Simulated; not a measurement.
## CaIn: what changed settings do

All trials start from this input:

```yaml
crystal:
  lattice:
    - [3.84336532, 0.0, 0.0]
    - [0.0, 3.84336532, 0.0]
    - [0.0, 0.0, 3.84336532]
  atoms:
    - { symbol: Ca, position: [0.0, 0.0, 0.0] }
    - { symbol: In, position: [0.5, 0.5, 0.5] }
basis:
  ecutwfc: 420
kpoints:
  mp_grid: { grid: [4, 4, 4] }
hamiltonian:
  xc: pbe
scf:
  occupations: { method: gaussian, width: 0.1 }
output:
  forces: true
  stress: true
  eigenvalues: true
```

Command:

```bash
dft run input.yaml --threads 1 --pin off --max-ram 1331MiB --backend cpu --events-out ev --progress --plain --runs-dir out
```

The run converges in 6 SCF iterations on 10 irreducible k-points: pressure 0.88 GPa, no gap.

Settings here are deliberately varied, not converged. Each trial's input is given as a difference from the reference's; energies are extrapolated to zero smearing where there is one, and pressure is positive in compression.

**Question.** Trial 1 (volume scaled):

```diff
 crystal:
   lattice:
-    - [3.84336532, 0.0, 0.0]
-    - [0.0, 3.84336532, 0.0]
-    - [0.0, 0.0, 3.84336532]
+    - [3.6830353824, 0.0, 0.0]
+    - [0.0, 3.6830353824, 0.0]
+    - [0.0, 0.0, 3.6830353824]
 hamiltonian:
-  xc: pbe
+  xc: lda
```

How does this run end?

**Answer.** The run converges in 6 SCF iterations on 10 irreducible k-points: pressure 2.25 GPa, no gap.

**Question.** Trial 2:

```diff
 scf:
-  occupations: { method: gaussian, width: 0.1 }
+  occupations: { method: fermi_dirac, width: "100 K" }
+  eigensolver: { mixed_precision: false }
+  max_iter: 79
```

What does the program give?

**Answer.** The run converges in 6 SCF iterations on 10 irreducible k-points: energy 0.38 meV per atom above the reference, pressure 0.92 GPa, no gap.

**Question.** Trial 3 (volume scaled):

```diff
 crystal:
   lattice:
-    - [3.84336532, 0.0, 0.0]
-    - [0.0, 3.84336532, 0.0]
-    - [0.0, 0.0, 3.84336532]
+    - [3.756879733, 0.0, 0.0]
+    - [0.0, 3.756879733, 0.0]
+    - [0.0, 0.0, 3.756879733]
 basis:
-  ecutwfc: 420
+  ecutwfc: 500
 hamiltonian:
-  xc: pbe
+  xc: r2scan
```

What does the program give?

**Answer.** The run converges in 6 SCF iterations on 10 irreducible k-points: pressure 3.37 GPa, no gap.

**Question.** Trial 4:

```diff
 scf:
-  occupations: { method: gaussian, width: 0.1 }
+  occupations: { method: methfessel_paxton }
+  max_iter: 80
+  convergence: { dr2_threshold: "1e-4 eV" }
```

What does the program give?

**Answer.** The run converges in 3 SCF iterations on 10 irreducible k-points: energy 0.11 meV per atom below the reference, pressure 0.93 GPa, no gap. It warns that the SCF threshold is loose for the forces; that the SCF threshold is loose for the stress.

**Question.** Trial 5:

```diff
 kpoints:
-  mp_grid: { grid: [4, 4, 4] }
+  mp_grid: { grid: [4, 1, 1] }
+  band_path: { path: [[0, 0, 0], [0.5, 0, 0], [0.5, 0.5, 0.5]], npoints: 4 }
 scf:
+  max_iter: 80
+  convergence: { dr2_threshold: "1e-4 eV" }
```

How does this run end?

**Answer.** The run converges in 6 SCF iterations on 3 irreducible k-points: energy 618 meV per atom above the reference, pressure -2.02 GPa, no gap. It warns that the SCF threshold is loose for the forces; that the SCF threshold is loose for the stress; that the mesh lowers the symmetry.

**Question.** Trial 6 (strained):

```diff
 crystal:
   lattice:
-    - [3.84336532, 0.0, 0.0]
-    - [0.0, 3.84336532, 0.0]
-    - [0.0, 0.0, 3.84336532]
+    - [3.9093910026, -0.1510881247, 0.029902932]
+    - [-0.1510881247, 3.5703044051, -0.1059984937]
+    - [0.029902932, -0.1059984937, 4.183052326]
```

What happens?

**Answer.** The run converges in 6 SCF iterations on 36 irreducible k-points: energy 1.23 meV per atom above the reference, pressure 0.16 GPa, no gap.

**Question.** Trial 7:

```diff
-basis:
-  ecutwfc: 420
+basis: {}
 kpoints:
-  mp_grid: { grid: [4, 4, 4] }
+  mp_grid: { grid: [4, 4, 4], shift: [0.56, 0.42, 0.42] }
 scf:
-  occupations: { method: gaussian, width: 0.1 }
+  occupations: { method: cold }
+  n_extra_bands: 12
```

What does the program give?

**Answer.** The run converges in 6 SCF iterations on 40 irreducible k-points: energy 160 meV per atom below the reference, pressure 1.49 GPa, no gap. It warns that the mesh lowers the symmetry.

**Question.** Trial 8 (origin moved):

```diff
 crystal:
   atoms:
-    - { symbol: Ca, position: [0.0, 0.0, 0.0] }
-    - { symbol: In, position: [0.5, 0.5, 0.5] }
+    - { symbol: Ca, position: [0.245, 0.631, 0.231] }
+    - { symbol: In, position: [0.745, 1.131, 0.731] }
 hamiltonian:
+  hubbard: { sites: [{ species: In, l: d, u_eff: 8.0 }] }
 scf:
-  occupations: { method: gaussian, width: 0.1 }
+  occupations: { method: tetrahedron }
```

How does this run end?

**Answer.** The run converges in 7 SCF iterations on 10 irreducible k-points: pressure 0.79 GPa, no gap. It warns that the printed bands weren't solved further after the SCF; that the count of filled bands differs between k-points; that forces and stress under tetrahedra may miss the energy's slope. Under a U the state reached may not be the lowest.

Timing: 9 timed runs behind this (inputs of 2 atoms) took 1.6 to 4.8 s of wall time each (median 1.9 s), on one thread (processor not recorded). For example: LDA single point, 1.6 s; PBE single point (5 runs), 1.8 to 4.8 s each; PBE+U single point, 3.4 s; r2SCAN single point, 4.5 s. This isn't a like-for-like benchmark. The program was a development build.
